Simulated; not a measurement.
Relaxing VFe

These are results of DFT PBEsol, scalar-relativistic, plane waves, PAW, not measurements. Run with 420 eV cutoff, 14×14×14 k-mesh, Gaussian smearing of 0.10 eV, collinear spin.

What was changed: biaxial strain in the a-b plane, c and atoms relaxed: -2.0 %.

Command:

```bash
dft run input.yaml --threads 1 --pin off --max-ram 1331MiB --backend cpu --events-out ev --progress --plain --runs-dir out
```

Input:

```yaml
crystal:
  lattice:
    - [2.782106758, 0.0, 0.0]
    - [0.0, 2.782106758, 0.0]
    - [0.0, 0.0, 2.8729510603]
  atoms:
    - { symbol: V, position: [0.5, 0.5, 0.5] }
    - { symbol: Fe, position: [0.0, 0.0, 0.0], spin: 1.03 }
basis:
  ecutwfc: 420
kpoints:
  mp_grid: { grid: [14, 14, 14] }
hamiltonian:
  xc: pbesol
scf:
  occupations: { method: gaussian, width: 0.1 }
output:
  forces: true
  stress: true
  eigenvalues: true
  populations: true
magnetization:
  spin_polarized: true
relax:
  adjacent_minimum: "off"
  f_tol: 0.008
  max_steps: 40
  cell: { stress_tol: 0.015, fix: [a, b, gamma] }
```

F is the free energy. Steps run on the plane waves of an earlier cell, but the last one, and at times one on the way, on a freshly chosen basis, so a repeated geometry can differ a little in energy. The held parts of the cell keep their stress, so P needn't end at zero.

Steps:

| step | F − F(1) (eV) | largest force component (eV/Å) | V (Å³/atom) | P (GPa) |
| --- | --- | --- | --- | --- |
| 1 | 0.0000 | 0.000 | 11.118 | 7.09 |
| 2 | -0.0052 | 0.000 | 11.231 | 4.37 |
| 3 | -0.0062 | 0.000 | 11.306 | 2.63 |
| 4 | -0.0062 | 0.000 | 11.308 | 2.57 |
| 5 | -0.0064 | 0.000 | 11.308 | 2.59 |
| 6 | -0.0064 | 0.000 | 11.310 | 2.55 |
| 7 | -0.0064 | 0.000 | 11.310 | 2.55 |

Relaxed structure:

```cif
data_structure
_symmetry_space_group_name_H-M 'P 1'
_symmetry_Int_Tables_number 1
_cell_length_a 2.7821
_cell_length_b 2.7821
_cell_length_c 2.9225
_cell_angle_alpha 90.000
_cell_angle_beta 90.000
_cell_angle_gamma 90.000
_cell_volume 22.62
loop_
_atom_site_label
_atom_site_type_symbol
_atom_site_fract_x
_atom_site_fract_y
_atom_site_fract_z
_atom_site_occupancy
V1 V 0.50000 0.50000 0.50000 1
Fe1 Fe 0.00000 0.00000 0.00000 1
```

The structure is tetragonal, space group P4/mmm (No. 123). The conventional cell has a = 2.782 Å, b = 2.782 Å, c = 2.922 Å, α = 90.00°, β = 90.00°, γ = 90.00°. Around V (site symmetry 4/mmm) lie 8 Fe at 2.45 Å and 4 V at 2.78 Å. Fe (site symmetry 4/mmm) is surrounded by 8 V at 2.45 Å and 4 Fe at 2.78 Å.

The run converged. The run took of the order of 4 core-minutes.